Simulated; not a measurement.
A 6-atom cell of H4NI (Imm2) from a materials database, relaxed with r2SCAN+rVV10, was run in a PAW code under altered settings. All numbers are computed, without spin polarisation but where a row says otherwise.

```
H I N
1.0
    -2.61445    3.59042    2.47045
     2.61445   -3.59042    2.47045
     2.61445    3.59042   -2.47045
H I N
4 1 1
Cartesian
  -1.7754 3.5904 1.8293
  1.7754 3.5904 1.8293
  0.0000 0.8453 0.5389
  0.0000 6.3356 0.5389
  0.0000 3.5904 -0.0005
  0.0000 0.0000 4.9037
```

The base run's other keys:
```yaml
kpoints:
  mp_grid: { grid: [4, 4, 4] }
hamiltonian:
  xc: hse06
scf:
  occupations: { method: fixed }
  n_extra_bands: 5
```

It takes 13 iterations with 1819 plane waves at 420 eV and 18 k points, and leaves a mean stress of +0.60 GPa. The gap over this mesh is 4.875 eV. It ran on 4 threads of Intel(R) Xeon(R) Processor @ 2.50GHz (Skylake/Cascade Lake), on a shared host.

Outcomes, with energy and stress as changes against the base:
```
                                  setting    outcome  ΔF (meV/atom)  Δ mean stress (GPa)  gap on the mesh (eV)  iterations  wall time
PBE hybrid, exx coeff 0.05, omega 0.5 1/Å  converged              –                 +0.9                 3.949          10       43 s
                scf.exx.max_outer_iter: 1    refused              –                    –                     –           –      1.7 s
               hamiltonian.dispersion: d4  converged            -65                 -0.9                 4.875          13       57 s
```
A dash marks a value that wasn't obtained or can't be compared. Stress is positive in compression. The base took 52 s.

- PBE hybrid, exx coeff 0.05, omega 0.5 1/Å. That is 5 % exact exchange, screened with ω = 0.5 1/Å, against HSE06's 25 % screened at 0.208 1/Å. The mean stress moves by +0.9 GPa and the gap on the mesh by -0.926 eV (to 3.949). Totals of different functionals aren't comparable.
- scf.exx.max_outer_iter: 1. It is rejected at once. Error: invalid value for `scf.exx.max_outer_iter`: an exchange loop that starts behind the semilocal warm-up accepts no state before cycle 2, and this deck runs one: type 2 or more, or drop the key
- hamiltonian.dispersion: d4. The free energy moves by -65 meV an atom, the mean stress by -0.9 GPa and the gap on the mesh by 0.000 eV (to 4.875). A pairwise correction adds to energy, forces and stress and leaves the bands alone.

No spin-orbit coupling is included; it can move band edges with weight on the heavy atoms by tenths of an eV.

The stress of a hybrid is loosely converged in these runs.

The meshes of the hybrids are coarse, so their gaps aren't converged to the digits shown.
